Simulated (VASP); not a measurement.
The numbers below are computed, except where a source is named.
# Phonons on a machine-learned force field: what a shortcut costs

The shortcut: primitive cell doubled, single displacements. The error is the difference from a run with the tightest settings of the same material, so other plain settings of the shortcut have their share in it. Wanted: phonon sorted within 3 cm⁻¹.

| Material | Functional | Phonon sorted: error (cm⁻¹) | Worst error over its tolerance |
|---|---|---|---|
| KI (Cmcm) | PBEsol | 7.1 | 2.4 |
| Ge (Fd-3m) | PBE | 18.0 | 6 |
| PbS (Cmc2_1) | PBE | 59.8 | 20 |
| PbS (Amm2) | PBEsol | 27.2 | 9.1 |
| NaI (Fm-3m) | LDA | 24.2 | 8.1 |
| LiBr (Fm-3m) | PBEsol | 74.4 | 25 |

6 of the 6 shortcut inputs miss the tolerance; the largest miss is LiBr (Fm-3m), at 25 times it.

Time and hardware: 6 timed runs behind this needed 87 s to 50 min of wall time each (median 4.7 min), on 4 to 8 MPI ranks of AMD EPYC 9R45 (Zen 5) or Intel Xeon 6975P-C (Granite Rapids). Shared hosts.
